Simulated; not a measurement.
TePt: band structure with PBE

The system is TePt.

```
CELL_PARAMETERS angstrom
1.98157 1.14406 6.66103
-1.98157 1.14406 6.66103
0.00000 -2.28812 6.66103
ATOMIC_POSITIONS crystal
Pt 0.12967 0.12967 0.12967
Pt 0.87033 0.87033 0.87033
Te 0.40200 0.40200 0.40200
Te 0.59800 0.59800 0.59800
```

```yaml
Program: an electronic-structure code
Task: band structure
Functional: PBE
Potentials_or_basis: built-in PAW
Cutoff: "420 eV (not typed: the program's choice for these potentials)"
k_mesh: 6 × 6 × 6
Occupations: fermi-dirac, width 0.05 eV
Spin: spin-orbit coupling, no magnetisation
Path: "[[\"G\", \"L\", \"B1\"], [\"B\", \"Z\", \"G\", \"X\"], [\"Q\", \"F\", \"P1\", \"Z\"], [\"L\", \"P\"]]"
Points_for_each_segment_of_the_path: 14
```

The pressure is 4.9 GPa. The largest force is 0.332 eV/Å. The band gap on the k mesh is none (metal or under the smearing width).

Forces on the atoms (eV/Å):
```
Pt   0.000  0.000  0.215
Pt   0.000  0.000 -0.215
Te   0.000  0.000 -0.332
Te   0.000  0.000  0.332
```

Stress tensor (GPa, compression positive):
```
5.27 0.00 0.00
0.00 5.27 0.00
0.00 0.00 4.29
```

Levels at the corners of the path, in eV from the Fermi level:
```tsv
point	band 66	band 67	band 68	band 69	band 70	band 71
Γ	0.83	0.95	0.95	1.40	1.40	2.75
L	-1.76	-1.20	-1.20	0.37	0.37	1.35
B1	-1.29	-1.20	-1.20	-0.41	-0.41	1.14
B	-1.29	-1.20	-1.20	-0.41	-0.41	1.14
Z	0.69	1.61	1.61	1.87	1.87	2.02
Γ	0.83	0.95	0.95	1.40	1.40	2.75
X	-1.47	-0.85	-0.85	-0.72	-0.72	1.19
Q	-1.47	-0.85	-0.85	-0.72	-0.72	1.19
F	-1.55	-1.23	-1.23	-1.11	-1.11	2.51
P1	-1.53	-1.38	-1.38	-0.76	-0.76	2.24
Z	0.69	1.61	1.61	1.87	1.87	2.02
L	-1.76	-1.20	-1.20	0.37	0.37	1.35
P	-1.53	-1.38	-1.38	-0.76	-0.76	2.24
```

It took 66 s on 2 threads of Intel(R) Xeon(R) Platinum 8488C (Sapphire Rapids) (shared host), peak memory 1.2 GiB.
